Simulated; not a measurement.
# Choice of functional: Th

```
Th
1.0
    -2.05500    2.05500    2.05500
     2.05500   -2.05500    2.05500
     2.05500    2.05500   -2.05500
Th
1
Direct
  0.00000 0.00000 0.00000
```

The cell comes from COD entry 9008553, which wasn't checked; take it as a given geometry.

Spin–orbit coupling is left out, though it moves levels of the heavy atoms by tenths of an eV or more.

One fixed cell is solved with several functionals by frozen-core PAW, scalar-relativistically. A positive pressure means that the functional wants a larger cell.

The PAW files were made with PBE; their cores are remade for each functional.

The runs use a Γ-centred 14×14×14 k mesh, Fermi–Dirac smearing of 0.03 eV, cutoff 420 eV, no spin polarisation.

Cutoffs: PBE 420 eV, LDA 420 eV, PBEsol 420 eV, r²SCAN 500 eV.

```csv
setting,P (GPa),"lowest level at Γ above −25 eV, from the valence-band top or, without a gap, the Fermi level (eV)"
PBE,-3.34,-16.56
LDA,?,-16.58
PBEsol,-6.20,-16.53
r²SCAN,-3.27,?
```

**Question.** Give the missing entry: row "LDA", column "P (GPa)".

**Answer.** -7.52.

**Question.** Give the missing entry: row "r²SCAN", column "lowest level at Γ above −25 eV, from the valence-band top or, without a gap, the Fermi level (eV)".

**Answer.** -17.27.

Cost: 4 timed runs behind this took 4.1 to 8.4 s of wall time each, on one thread (processor not recorded). The program was a development build.
